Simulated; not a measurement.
The system is Eu2O3.

```
Eu O
1.0
     3.78830    0.00000    0.00000
    -1.89415    3.28076    0.00000
     0.00000    0.00000    5.82084
Eu O
2 3
Direct
  0.33333 0.66667 0.24244
  0.66667 0.33333 0.75756
  0.33333 0.66667 0.65110
  0.66667 0.33333 0.34890
  0.00000 0.00000 0.00000
```

Measurements of this composition are mostly on another form, of space group No. 206.

```yaml
Program: an electronic-structure code
Task: single point
Functional: PBEsol
Potentials_or_basis: built-in PAW
Cutoff: "420 eV (not typed: the program's choice for these potentials)"
k_mesh: 8 × 8 × 5
Occupations: fermi-dirac, width 0.05 eV
Spin: collinear spin, ferromagnetic start
Starting_moments: "[7.0, 7.0, 0.0, 0.0, 0.0] μB"
```

On this cell: pressure -4.7 GPa; largest force 0.267 eV/Å; net moment 12.00 μB per cell; site moments Eu +5.98; O -0.15, -0.20 μB; band gap on the k mesh none (metal or under the smearing width).

The same run follows on a disturbed copy (atoms moved at random, drawn with an rms of 0.05 Å):

```
Eu O
1.0
     3.78830    0.00000    0.00000
    -1.89415    3.28076    0.00000
     0.00000    0.00000    5.82084
Eu O
2 3
Cartesian
  -0.0002 2.1464 1.4224
  1.8844 1.0794 4.4191
  -0.0095 2.2259 3.7333
  1.9020 1.0558 2.0842
  -0.0497 0.0509 0.0347
```

Question: What does the disturbed cell give?

Answer: The energy (extrapolated to zero smearing) moves by +10.2 meV/atom; pressure -4.7 GPa; largest force 0.729 eV/Å; net moment 12.00 μB per cell; site moments Eu +5.97, +5.98; O -0.15, -0.16, -0.19 μB; band gap on the k mesh none (metal or under the smearing width).

Forces in eV/Å, atoms in the order of the input:
```
Eu   0.019  0.132  0.409
Eu   0.011  0.241 -0.487
O   -0.015 -0.426  0.591
O   -0.142  0.206 -0.343
O    0.126 -0.153 -0.171
```

Stress tensor (GPa, compression positive):
```
-6.31  0.05 -0.02
 0.05 -5.20  0.15
-0.02  0.15 -2.50
```

Caveats: spin-orbit coupling is left out, which moves the levels of the heavy elements; without U or exact exchange the f levels are misplaced, which can close gaps and shift moments and volumes; the PAW data sets come from PBE, with cores solved anew for the run's functional, which leaves a small shift of forces and pressure.

Cost: of two timed runs behind this (PBEsol single point; inputs of 5 atoms), the shorter needed 6.7 s of wall time and the longer 94 s, on 2 threads of Intel Xeon 6975P-C (Granite Rapids). Launch command: `dft run input.yaml --threads 2 --pin off --max-ram 5632MiB --backend cpu --events-out ev --progress --plain --runs-dir out`. The hosts were shared with other jobs. The program was a development build.
